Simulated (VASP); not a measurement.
# AlPt3 (Pm-3m) in VASP: further runs

The runs below take AlPt3 through density of states, with r2SCAN+U.

Everything below comes from runs of VASP 6.6.1. Logs are shortened: lines on timing, memory, paths and dates and some standing lists are left out, and cuts for length are marked.

**1. The crystal as given**

Symmetry: Pm-3m, No. 221, cubic system. The conventional cell has a = 3.890 Å, b = 3.890 Å, c = 3.890 Å, α = 90.00°, β = 90.00°, γ = 90.00°. Pt (site symmetry 4/mmm) is surrounded by 8 Pt at 2.75 Å and 4 Al at 2.75 Å. Al (site symmetry m-3m) has 12 Pt at 2.75 Å as nearest neighbours.

The cell comes from a database or a generator and needn't be the stable form of this composition.

**2. Density of states, r2SCAN+U**

INCAR

```
PREC = Accurate
ENCUT = 520
EDIFF = 1E-7
ISMEAR = -5
SIGMA = 0.05
LREAL = F
LASPH = T
NELM = 80
ALGO = Normal
ISIF = 2
LWAVE = F
LCHARG = F
LMAXMIX = 4
LDAU = T
LDAUTYPE = 2
LDAUL = 2 -1
LDAUU = 5 0
LDAUJ = 0 0
LDAUPRINT = 1
METAGGA = R2SCAN
LMIXTAU = T
LORBIT = 11
NEDOS = 2001
```

KPOINTS

```
Automatic mesh
0
Gamma
  5 5 5
```

POSCAR

```
AlPt3
1.0
    3.8899317400      0.0000000000      0.0000000000
    0.0000000000      3.8899317400      0.0000000000
    0.0000000000      0.0000000000      3.8899317400
Pt Al
3 1
Direct
    0.5000000000      0.0000000000      0.5000000000
    0.5000000000      0.5000000000      0.0000000000
    0.0000000000      0.5000000000      0.5000000000
    0.0000000000      0.0000000000      0.0000000000
```

Potentials or basis: VASP PAW PBE potentials, release 64 (Pt, Al).

Run with:

```sh
> cat potpaw_PBE.64/Pt/POTCAR potpaw_PBE.64/Al/POTCAR > POTCAR
> mpirun -np 1 vasp_std > vasp.out
```

OUTCAR:

```text
PREC = Accurate
   ENCUT = 520
   EDIFF = 1E-7
   ISMEAR = -5
   LREAL = F
   LASPH = T
   NELM = 80
   ISIF = 2
   METAGGA = R2SCAN
   LORBIT = 11

 ion  position               nearest neighbor table
   1  0.500  0.000  0.500-   2 2.75   3 2.75   4 2.75   2 2.75   4 2.75   2 2.75   3 2.75   2 2.75
                             3 2.75   4 2.75   4 2.75   3 2.75
   2  0.500  0.500  0.000-   1 2.75   3 2.75   4 2.75   1 2.75   3 2.75   1 2.75   4 2.75   1 2.75
                             3 2.75   4 2.75   3 2.75   4 2.75
   3  0.000  0.500  0.500-   1 2.75   2 2.75   4 2.75   2 2.75   4 2.75   1 2.75   4 2.75   4 2.75
                             1 2.75   2 2.75   2 2.75   1 2.75
   4  0.000  0.000  0.000-   1 2.75   2 2.75   3 2.75   1 2.75   3 2.75   2 2.75   3 2.75   3 2.75
                             1 2.75   2 2.75   1 2.75   2 2.75

  LATTYP: Found a simple cubic cell.
 ALAT       =     3.8899317400

  Lattice vectors:

 A1 = (   3.8899317400,   0.0000000000,   0.0000000000)
 A2 = (   0.0000000000,   3.8899317400,   0.0000000000)
 A3 = (   0.0000000000,   0.0000000000,   3.8899317400)

Analysis of symmetry for initial positions (statically):
=====================================================================
 Subroutine PRICEL returns:
 Original cell was already a primitive cell.

 Routine SETGRP: Setting up the symmetry group for a
 simple cubic supercell.

 Subroutine GETGRP returns: Found 48 space group operations
 (whereof 48 operations were pure point group operations)
 out of a pool of 48 trial point group operations.

The static configuration has the point symmetry O_h .

Analysis of symmetry for dynamics (positions and initial velocities):
=====================================================================
 Subroutine PRICEL returns:
 Original cell was already a primitive cell.

 Routine SETGRP: Setting up the symmetry group for a
 simple cubic supercell.

 Subroutine GETGRP returns: Found 48 space group operations
 (whereof 48 operations were pure point group operations)
 out of a pool of 48 trial point group operations.

The dynamic configuration has the point symmetry O_h .

 Subroutine INISYM returns: Found 48 space group operations
 (whereof 48 operations are pure point group operations),
 and found     1 'primitive' translations

----------------------------------------------------------------------------------------

                                     Primitive cell

  volume of cell :      58.8608

  direct lattice vectors                    reciprocal lattice vectors
     3.889931740  0.000000000  0.000000000     0.257073920  0.000000000  0.000000000
     0.000000000  3.889931740  0.000000000     0.000000000  0.257073920  0.000000000
     0.000000000  0.000000000  3.889931740     0.000000000  0.000000000  0.257073920

  length of vectors
     3.889931740  3.889931740  3.889931740     0.257073920  0.257073920  0.257073920

  position of ions in fractional coordinates (direct lattice)
     0.500000000  0.000000000  0.500000000
     0.500000000  0.500000000  0.000000000
     0.000000000  0.500000000  0.500000000
     0.000000000  0.000000000  0.000000000

  ion indices of the primitive-cell ions
   primitive index   ion index
                 1           1
                 2           2
                 3           3
                 4           4
[... 41 lines left out ...]
   k-points           NKPTS =     10   k-points in BZ     NKDIM =     10   number of bands    NBANDS=     20
   number of dos      NEDOS =   2001   number of ions     NIONS =      4
   total plane-waves  NPLWV =  27000
   dimension x,y,z NGX =    30 NGY =   30 NGZ =   30
   dimension x,y,z NGXF=    60 NGYF=   60 NGZF=   60
   ions per type =               3   1
   NGX,Y,Z   is equivalent  to a cutoff of  12.82, 12.82, 12.82 a.u.
   NGXF,Y,Z  is equivalent  to a cutoff of  25.64, 25.64, 25.64 a.u.
 SYSTEM =  unknown system
   PREC   = accura    normal or accurate (medium, high low for compatibility)
   ISTART =      0    job   : 0-new  1-cont  2-samecut
   ICHARG =      2    charge: 1-file 2-atom 10-const
   ISPIN  =      1    spin polarized calculation?
   LNONCOLLINEAR =      F non collinear calculations
   LSORBIT =      F    spin-orbit coupling
   LASPH  =      T    aspherical Exc in radial PAW
   ENCUT  =  520.0 eV  38.22 Ry    6.18 a.u.   7.23  7.23  7.23*2*pi/ulx,y,z
   NELM   =     80;   NELMIN=  2; NELMDL= -5     # of ELM steps
   EDIFF  = 0.1E-06   stopping-criterion for ELM
   LREAL  =      F    real-space projection
   EDIFFG = 0.1E-05   stopping-criterion for IOM
   NSW    =      0    number of steps for IOM
   IBRION =     -1    ionic relax: 0-MD 1-quasi-New 2-CG
   NFREE  =      0    steps in history (QN), initial steepest desc. (CG)
   ISIF   =      2    stress and relaxation
   ISYM   =      2    0-nonsym 1-usesym 2-fastsym
   POTIM  = 0.5000    time-step for ionic-motion
   TEBEG  =    0.0;   TEEND  =   0.0 temperature during run
   PSTRESS=    0.0 pullay stress
   NELECT =      33.0000    total number of electrons
   NUPDOWN=      -1.0000    fix difference up-down
   EMIN   =  10.00;   EMAX   =-10.00  energy-range for DOS
   EFERMI =   0.00;   METHOD = LEGACY
   ISMEAR =    -5;   SIGMA  =   0.05  broadening in eV -4-tet -1-fermi 0-gaus
   EFERMI_NEDOS =   21; number of points for ismear=-14 and -15
   IALGO  =     38    algorithm
   IMIX   =      4    mixing-type and parameters
     AMIX     =   0.40;   BMIX     =  1.00
     AMIX_MAG =   1.60;   BMIX_MAG =  1.00
  volume/ion in A,a.u.               =      14.72        99.30
  Fermi-wavevector in a.u.,A,eV,Ry     =   1.349908  2.550956 24.793237  1.822252
  Thomas-Fermi vector in A             =   2.477456
   LORBIT       =     11    0 simple, 1 ext, 2 COOP (PROOUT), +10 PAW based schemes
 LDA+U is selected, type is set to LDAUTYPE =  2
   angular momentum for each species LDAUL =     2   -1
   U (eV)           for each species LDAUU =   5.0  0.0
   J (eV)           for each species LDAUJ =   0.0  0.0
   METAGGA = R2SCAN    functional components
   LHFCALC =     F    Hartree Fock is set to
   AEXX    =    0.0000 exact exchange contribution
   IVDW    =     0    specifies the selected vdW correction
   LEPSILON=     F    determine dielectric tensor
   LRPA    =     F    only Hartree local field effects (RPA)
 non-spin polarized calculation
 Fermi weights with tetrahedron method with Bloechl corrections
  energy-cutoff  :      520.00
  volume of cell :       58.86
 maximum number of plane-waves:      1595
 NGX is ok and might be reduce to    30
   NGX = 15   NGY = 15   NGZ = 15

atom =   1  type =  1  l = 2

 onsite density matrix

spin component  1
[... 83 lines left out ...]
  o =  0.8199  v =  1.0000  0.0000  0.0000  0.0000  0.0000  0.0000  0.0000  0.0000  0.0000  0.0000      0.0000  0.0000  0.0000  0.0000  0.0000  0.0000  0.0000  0.0000  0.0000  0.0000
  o =  0.8199  v =  0.0000  0.0000  0.0000  0.0000  0.0000  1.0000  0.0000  0.0000  0.0000  0.0000      0.0000  0.0000  0.0000  0.0000  0.0000  0.0000  0.0000  0.0000  0.0000  0.0000
  o =  0.8199  v =  0.0000  0.0000 -0.0000  1.0000  0.0000  0.0000  0.0000  0.0000  0.0000  0.0000      0.0000  0.0000  0.0000  0.0000  0.0000  0.0000  0.0000  0.0000  0.0000  0.0000
  o =  0.8199  v =  0.0000  0.0000  0.0000  0.0000  0.0000  0.0000  0.0000 -0.0000  1.0000  0.0000      0.0000  0.0000  0.0000  0.0000  0.0000  0.0000  0.0000  0.0000  0.0000  0.0000
  o =  0.8806  v =  0.0000 -0.0000  0.8660 -0.0000  0.5000  0.0000  0.0000  0.0000  0.0000  0.0000      0.0000  0.0000  0.0000  0.0000  0.0000  0.0000  0.0000  0.0000  0.0000  0.0000
  o =  0.8806  v =  0.0000  0.0000  0.0000  0.0000  0.0000  0.0000 -0.0000  0.8660 -0.0000  0.5000      0.0000  0.0000  0.0000  0.0000  0.0000  0.0000  0.0000  0.0000  0.0000  0.0000
  o =  0.8871  v =  0.0000 -1.0000 -0.0000  0.0000 -0.0000  0.0000  0.0000  0.0000  0.0000  0.0000      0.0000  0.0000  0.0000  0.0000  0.0000  0.0000  0.0000  0.0000  0.0000  0.0000
  o =  0.8871  v =  0.0000  0.0000  0.0000  0.0000  0.0000  0.0000 -1.0000 -0.0000  0.0000 -0.0000      0.0000  0.0000  0.0000  0.0000  0.0000  0.0000  0.0000  0.0000  0.0000  0.0000
  o =  0.9210  v =  0.0000  0.0000  0.0000  0.0000  0.0000  0.0000  0.0000 -0.5000 -0.0000  0.8660      0.0000  0.0000  0.0000  0.0000  0.0000  0.0000  0.0000  0.0000  0.0000  0.0000
  o =  0.9210  v =  0.0000  0.0000 -0.5000 -0.0000  0.8660  0.0000  0.0000  0.0000  0.0000  0.0000      0.0000  0.0000  0.0000  0.0000  0.0000  0.0000  0.0000  0.0000  0.0000  0.0000

 number of electron      32.9999997 magnetization

 Free energy of the ion-electron system (eV)
  ---------------------------------------------------
  ext. energy  EPLUGINS =         0.00000000
  ---------------------------------------------------
  free energy    TOTEN  =      -154.11186826 eV

  energy without entropy =     -154.11186826  energy(sigma->0) =     -154.11186826

 E-fermi :   9.7163     XC(G=0): -13.8274

 val. band max:       10.3613248528   @ k =   0.0000   0.0000   0.0000
 cond. band min:      10.0642967364   @ k =   0.2000   0.2000   0.0000
 fundamental gap:     -0.2970281164
 Fermi energy:         9.7162944565

 k-point     1 :       0.0000    0.0000    0.0000
  band No.  band energies     occupation
      1      -0.4238      2.00000
      2       1.8290      2.00000
      3       3.3231      2.00000
      4       3.3231      2.00000
      5       3.3502      2.00000
      6       3.3502      2.00000
[... 219 lines left out ...]
     19      10.5380      0.00000
     20      14.4088      0.00000

------------------------ aborting loop because EDIFF is reached ----------------------------------------

  FORCE on cell =-STRESS in cart. coord.  units (eV):
  Direction    XX          YY          ZZ          XY          YZ          ZX
  --------------------------------------------------------------------------------------
  -------------------------------------------------------------------------------------
  Total       -3.7628056     -3.7628056     -3.7628056     -0.0000000      0.0000000     -0.0000000
  in kB     -102.4227478   -102.4227478   -102.4227478     -0.0000000      0.0000000     -0.0000000
  external PRESSURE =    -102.4227478 kB  Pullay stress =       0.0000000 kB

 VOLUME and BASIS-vectors are now :
 -----------------------------------------------------------------------------
  energy-cutoff  :      520.00
  volume of cell :       58.86
      direct lattice vectors                 reciprocal lattice vectors
     3.889931740  0.000000000  0.000000000     0.257073920  0.000000000  0.000000000
     0.000000000  3.889931740  0.000000000     0.000000000  0.257073920  0.000000000
     0.000000000  0.000000000  3.889931740     0.000000000  0.000000000  0.257073920

 POSITION                                       TOTAL-FORCE (eV/Angst)
 -----------------------------------------------------------------------------------
      1.94497      0.00000      1.94497         0.000000      0.000000      0.000000
      1.94497      1.94497      0.00000         0.000000      0.000000      0.000000
      0.00000      1.94497      1.94497         0.000000      0.000000      0.000000
      0.00000      0.00000      0.00000         0.000000      0.000000      0.000000
 -----------------------------------------------------------------------------------
    total drift:                                0.000000      0.000000     -0.000000

  FREE ENERGIE OF THE ION-ELECTRON SYSTEM (eV)
  ---------------------------------------------------
  free  energy   TOTEN  =      -154.1118682564 eV

  energy  without entropy=     -154.1118682564  energy(sigma->0) =     -154.11186826

 total charge

# of ion       s       p       d       tot
------------------------------------------
    1        0.617   0.534   8.592   9.743
    2        0.617   0.534   8.592   9.743
    3        0.617   0.534   8.592   9.743
    4        0.365   0.297   0.000   0.662
--------------------------------------------------
tot          2.216   1.899  25.776  29.891
```

It took 1.7 min on 1 thread of AMD EPYC 7R13 (Zen 3), shared host; peak memory 0.15 GiB.

What came out:

* Free energy: -154.1119 eV
* Pressure: -10.2 GPa
* Band gap on the k mesh: none (metal or under the smearing width)
* Valence electrons inside the program's atomic spheres: Pt 9.74; Al 0.66

States per cell in windows of 1 eV (zero at the Fermi level; states under -8 eV left out):
```
from (eV)  total  Pt2_d  Pt1_d  Pt3_d  Pt1_p  Pt2_p  Pt3_p
     -8.0   1.46   0.19   0.19   0.19   0.03   0.03   0.03
     -7.0   3.88   0.85   0.85   0.85   0.05   0.05   0.05
     -6.0   5.31   1.46   1.46   1.46   0.06   0.06   0.06
     -5.0   4.94   1.38   1.38   1.38   0.08   0.08   0.08
     -4.0   4.52   1.29   1.29   1.29   0.07   0.07   0.07
     -3.0   5.58   1.64   1.64   1.64   0.07   0.07   0.07
     -2.0   3.30   0.91   0.91   0.91   0.07   0.07   0.07
     -1.0   2.88   0.72   0.72   0.72   0.09   0.09   0.09
      0.0   1.13   0.22   0.22   0.22   0.07   0.07   0.07
      1.0   0.55   0.10   0.10   0.10   0.02   0.02   0.02
      2.0   1.59   0.24   0.24   0.24   0.09   0.09   0.09
      3.0   1.23   0.15   0.15   0.15   0.08   0.08   0.08
      4.0   0.70   0.07   0.07   0.07   0.04   0.04   0.04
      5.0   0.94   0.07   0.07   0.07   0.05   0.05   0.05
      6.0   0.77   0.05   0.05   0.05   0.04   0.04   0.04
      7.0   0.14   0.01   0.01   0.01   0.01   0.01   0.01
```

Eigenvalues of the final occupation matrices:
| site | spin | trace | eigenvalues |
| --- | --- | --- | --- |
| site 1 d | 1 | 4.33 | 0.82 0.82 0.88 0.89 0.92 |
| site 1 d | 2 | 4.33 | 0.82 0.82 0.88 0.89 0.92 |
| site 2 d | 1 | 4.33 | 0.82 0.82 0.88 0.89 0.92 |
| site 2 d | 2 | 4.33 | 0.82 0.82 0.88 0.89 0.92 |
| site 3 d | 1 | 4.33 | 0.82 0.82 0.88 0.89 0.92 |
| site 3 d | 2 | 4.33 | 0.82 0.82 0.88 0.89 0.92 |

Caveat: the PAW data sets were made with another functional, which shifts forces and pressure a little; U without spin polarisation on a metal has little footing; the U is typed as a test and isn't derived for this compound; tetrahedron occupations give inexact forces and stress in metals. Spin-orbit coupling is left out, which matters for the levels of Pt.

[end of part 1 of 2]
